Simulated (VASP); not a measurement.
A calculation with VASP 6.6.1 of InNi3N (native input, structure from a POSCAR):

Contents of INCAR:

```
SYSTEM = InNi3N
ALGO = Normal
EDIFF = 1E-6
ENCUT = 550
GGA = CA
ISIF = 2
ISMEAR = 0
ISPIN = 2
LASPH = .TRUE.
LCHARG = .FALSE.
LMAXMIX = 4
LORBIT = 11
LREAL = .FALSE.
LWAVE = .FALSE.
MAGMOM = 0 1 1 1 0
NELM = 100
PREC = Accurate
SIGMA = 0.02
```

The input KPOINTS:

```
k-points
0
G
  7 7 7
  0 0 0
```

The input POSCAR:

```
InNi3N
3.8399
    0.999988465845      0.000000000000      0.000000000000
    0.000000000000      0.999988465845      0.000000000000
    0.000000000000      0.000000000000      0.999988465845
In Ni N
1 3 1
Direct
    0.0000000000      0.0000000000      0.0000000000
    0.0000000000      0.5000000000      0.5000000000
    0.5000000000      0.0000000000      0.5000000000
    0.5000000000      0.5000000000      0.0000000000
    0.5000000000      0.5000000000      0.5000000000
```

Potentials or basis: VASP PAW LDA potentials, release 64 (In_d_GW, Ni_GW, N_GW).

Launch:

```console
$ cat potpaw_LDA.64/In_d_GW/POTCAR potpaw_LDA.64/Ni_GW/POTCAR potpaw_LDA.64/N_GW/POTCAR > POTCAR
$ mpirun -np 1 vasp_std > vasp.out
```

The cell comes from a database or a generator and needn't be the stable form of this composition.

Q: Write the same calculation in another form: ASE script, structure by space group and Wyckoff sites.

A: As run:

Contents of run.py:

```python
from ase.calculators.vasp import Vasp
from ase.dft.bandgap import bandgap
from ase.spacegroup import crystal

atoms = crystal(
    ['In', 'Ni', 'N'],
    basis=[[0.0, 0.0, 0.0], [0.0, 0.5, 0.5], [0.5, 0.5, 0.5]],
    spacegroup=221,
    setting=1,
    cellpar=[3.83985571, 3.83985571, 3.83985571, 90.0, 90.0, 90.0],
    primitive_cell=True,
)
atoms.set_initial_magnetic_moments([0.0, 1.0, 1.0, 1.0, 0.0])
calc = Vasp(
    directory='calc',
    xc='lda',
    pp='LDA',
    setups={'base': 'minimal', 'In': '_d_GW', 'Ni': '_GW', 'N': '_GW'},
    prec='Accurate',
    encut=550,
    ediff=1e-06,
    ismear=0,
    sigma=0.02,
    lreal=False,
    lasph=True,
    nelm=150,
    algo='Normal',
    isif=2,
    lwave=False,
    lcharg=False,
    ispin=2,
    lorbit=11,
    lmaxmix=4,
    kpts=[7, 7, 7],
    gamma=True,
)
atoms.calc = calc

print('energy (eV):', atoms.get_potential_energy())
print('free energy (eV):', atoms.get_potential_energy(force_consistent=True))
print('forces (eV/A):')
print(atoms.get_forces())
print('stress (eV/A^3, Voigt):', atoms.get_stress())
print('Fermi level (eV):', calc.get_fermi_level())
print('moment (muB):', atoms.get_magnetic_moment())
print('site moments (muB):', atoms.get_magnetic_moments())
gap, top, bottom = bandgap(calc)
print('band gap (eV):', gap, 'from (spin, k, band)', top, 'to', bottom)
```

Potentials or basis: VASP PAW LDA potentials, release 64 (In_d_GW, Ni_GW, N_GW).

Command:

```sh
$ python run.py
```

Both were run:

|  | native input, structure from a POSCAR | ASE script, structure by space group and Wyckoff sites |
| --- | --- | --- |
| Pressure | -9.9 GPa | -9.9 GPa |
| Band gap on the k mesh | none (metal or under the smearing width) | none (metal or under the smearing width) |
| Net moment | 0.00 μB per cell | 0.00 μB per cell |
| Valence electrons inside the program's atomic spheres | In 11.50; Ni 9.40; N 3.57 | In 11.50; Ni 9.40; N 3.57 |

Keys that steer only the numerical path or the files written may differ.

Of two timed runs behind this (LDA single point; inputs of 5 atoms), the shorter took 99 s of wall time and the longer 1.7 min, on one MPI rank of Intel Xeon Platinum 8375C (Ice Lake). The hosts were shared with other jobs, which can slow a run.
